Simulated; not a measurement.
**How much do the gradients of SiO2 with Cr replacing Si depend on the method?**

Cell: a supercell of SiO2 (cristobalite type, P4_12_12) built from a COD entry, with the ions relaxed around the defect (PBE).

```
CELL_PARAMETERS angstrom
0.00000 4.98200 6.96300
4.98200 0.00000 6.96300
4.98200 4.98200 0.00000
ATOMIC_POSITIONS crystal
Cr 0.00000 0.00000 0.29618
Si 0.50000 0.50000 0.81937
Si 0.45751 0.80587 0.38195
Si 0.92701 0.32284 0.86545
Si 0.23963 0.25212 0.44629
Si 0.76037 0.74788 0.93804
Si 0.07299 0.67716 0.11529
Si 0.54249 0.19413 0.64533
O 0.06687 0.15737 0.04536
O 0.54940 0.64055 0.59844
O 0.41331 0.02811 0.36634
O 0.86595 0.55899 0.82305
O 0.35182 0.29966 0.53095
O 0.94483 0.75667 0.93686
O 0.29365 0.65481 0.98076
O 0.74889 0.16422 0.47526
O 0.13405 0.44101 0.24800
O 0.58669 0.97189 0.80776
O 0.05517 0.24333 0.63835
O 0.64818 0.70034 0.18243
O 0.25111 0.83578 0.38837
O 0.70635 0.34519 0.92922
O 0.45060 0.35945 0.78838
O 0.93313 0.84263 0.26960
```

Atom numbers follow the list; atoms alike are taken as one site, whose name carries the number of the first.

First run. The numbers come from a DFT calculation (PBE, plane waves and PAW, scalar-relativistic, collinear spin, 420 eV cutoff, Γ-centred 3×3×3 k-points, Fermi–Dirac smearing 0.01 eV, cell charge -1). Start moments as typed (μB): 3 on each Cr, none on the rest.

```csv
site,atom,V_zz (10²¹ V/m²),η,m (μB)
Cr,1,4.94,0.29,2.21
Si2,2,-0.46,0.57,0.00
Si3,3,-1.99,0.25,0.00
Si4,4,-2.50,0.31,0.00
Si5,5,0.61,0.52,0.00
O9,9,6.41,0.28,0.02
O10,10,9.43,0.18,0.00
O11,11,9.57,0.19,0.00
O12,12,9.59,0.20,0.00
O13,13,9.49,0.19,0.00
O14,14,8.89,0.34,0.00
O15,15,8.86,0.32,0.00
O16,16,6.40,0.18,0.02
```

Second run. The same atoms and settings, except that the functional is r2SCAN and the cutoff is 500 eV.

(1) Given the first result, estimate the second.

Results:

(1) 

| site | atom | V_zz | η | change of V_zz | m (μB) |
| --- | --- | --- | --- | --- | --- |
| Cr | 1 | 4.87 | 0.55 | -0.07 | 2.27 |
| Si2 | 2 | -0.45 | 0.49 | +0.01 | 0.00 |
| Si3 | 3 | -2.08 | 0.20 | -0.09 | 0.00 |
| Si4 | 4 | -2.57 | 0.30 | -0.07 | 0.00 |
| Si5 | 5 | 0.59 | 0.52 | -0.02 | 0.00 |
| O9 | 9 | 6.26 | 0.45 | -0.15 | 0.02 |
| O10 | 10 | 9.33 | 0.18 | -0.10 | 0.00 |
| O11 | 11 | 9.46 | 0.20 | -0.11 | 0.00 |
| O12 | 12 | 9.49 | 0.20 | -0.10 | 0.00 |
| O13 | 13 | 9.36 | 0.19 | -0.13 | 0.00 |
| O14 | 14 | 8.79 | 0.34 | -0.10 | 0.00 |
| O15 | 15 | 8.78 | 0.31 | -0.08 | 0.00 |
| O16 | 16 | 5.95 | 0.13 | -0.45 | 0.02 |

The largest change of V_zz is on O16, from 6.40 to 5.95. The whole tensor moves most on Cr, by 2.48 along its most changed direction. In per cent, |V_zz| changes by -1 on Cr, -4 to +5 on Si, -7 to -1 on O (all sites that start above 0.5). Where |V_zz| stays above 0.1, η moves most on Cr, from 0.29 to 0.55.

The defect repeats with the cell of 24 atoms, so it feels its images: sites between two images don't show the values beside a lone defect, and zeros or small values of η there can come from the images' arrangement. O and Si carry a gradient in the pure host already, so the values there aren't the defect's effect alone. A uniform background compensates the cell's charge.
For the first run: The centre was started off its lattice site, so that it could distort. With a gap of 0.7 eV on this mesh, small gradients can still move by 0.1 × 10²¹ V/m² or more as the k-mesh gets denser.
For the second run: The program didn't check the stability of this electronic state in full, so a lower one may lie near.

Cost: of two timed runs behind this (inputs of 24 atoms), the shorter took 2.5 min of wall time and the longer 4.4 min, on 4 threads of Arm Neoverse V1. Launch command: `dft run input.yaml --threads 4 --pin off --max-ram 8192MiB --backend cpu --events-out ev --progress --plain --runs-dir out`. The machines were shared with other jobs. The program was a development build.
